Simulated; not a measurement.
**Structures of TeWSe: which is lowest?**

Plane-wave DFT with scalar-relativistic PAW potentials, cutoff 420 eV, Γ-centred meshes chosen by cell and gap, Gaussian smearing with energies taken to zero width. Every cell was relaxed (cell and atoms) in a run of its own, within the symmetry of its start. Functional: PBE+D3(BJ).

Relaxed structures (starts from databases or built by putting these elements on another compound's sites):
A. P3m1, 6 atoms in the computed cell, a = 3.389 Å, c = 23.887 Å; sites (symmetry × multiplicity) Te 3m. × 1 + 3m. × 1, W 3m. × 1 + 3m. × 1, Se 3m. × 1 + 3m. × 1; start: database
B. P-6m2, 6 atoms in the computed cell, a = 3.385 Å, c = 13.286 Å; sites (symmetry × multiplicity) Te 3m. × 2, W -6m2 × 1 + -6m2 × 1, Se 3m. × 2; start: database

Q: Rank them by energy. Could pressure change the order?

A:
```csv
structure,group,E − E(lowest) (meV/atom),V (Å³/atom),gap on mesh (eV)
B,P-6m2,0.0,21.97,0.73
A,P3m1,65,39.59,0.75
```

B is lowest, 65 meV/atom under A. The lowest is also the densest of these, so pressure wouldn't bring one of the others in at first order. Other structures may lie lower than all of these, and vibrations aren't counted.

Spin-orbit coupling is left out, which matters for the bands of heavy elements.

Timing: of two timed runs behind this (PBE+D3(BJ) cell relaxation; inputs of 6 atoms), the shorter took 17 s of wall time and the longer 93 s, on 2 to 4 threads of Arm Neoverse V1 or Intel Xeon 6975P-C (Granite Rapids). The hosts were shared, so the times are rough. The program was a development build.
